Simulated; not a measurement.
LaTe:

```xyz
2
Lattice="0.0000 3.2180 3.2180 3.2180 0.0000 3.2180 3.2180 3.2180 0.0000" Properties=species:S:1:pos:R:3 pbc="T T T"
La    0.0000    0.0000    0.0000
Te    3.2180    3.2180    3.2180
```

* Program: an electronic-structure code
* Task: relaxation of cell and atoms
* Functional: revPBE
* Potentials or basis: built-in PAW
* Cutoff: 420 eV (not typed: the program's choice for these potentials)
* k mesh: 7 × 7 × 7
* Occupations: fermi-dirac, width 0.05 eV
* Spin: no spin polarisation

At the start: volume 33.32 Å³/atom.

Problem. How do energy, volume and symmetry change on relaxing?

Solution. It ends after 5 steps and the volume is 34.83 Å³/atom (+4.5 %); space group Fm-3m (No. 225, to 0.05 Å).

Step by step:
| step | energy change (eV) | largest force (eV/Å) | volume (Å³) |
| --- | --- | --- | --- |
| 1 | 0.0000 | 0.0000 | 66.65 |
| 2 | -0.0129 | 0.0000 | 71.72 |
| 3 | -0.0222 | 0.0000 | 69.82 |
| 4 | -0.0222 | 0.0000 | 69.65 |
| 5 | -0.0225 | 0.0000 | 69.65 |

Final structure:
```
La Te
1.0
     0.00000    3.26562    3.26562
     3.26562    0.00000    3.26562
     3.26562    3.26562    0.00000
La Te
1 1
Direct
  0.00000 0.00000 0.00000
  0.50000 0.50000 0.50000
```

Caveat: the plane-wave basis is chosen anew once the cell has moved, so the energies of steps on either side of that aren't comparable; the PAW data sets come from PBE, with cores solved anew for the run's functional, which leaves a small shift of forces and pressure.

The revPBE cell relaxation behind this (2 atoms in its input) took 4.2 s of wall time on 2 threads of Arm Neoverse V2, with a peak memory of 0.36 GiB. Command: `dft run input.yaml --threads 2 --pin off --max-ram 5632MiB --backend cpu --events-out ev --progress --plain --runs-dir out`. The host was shared, so the time is rough. The program was a development build.
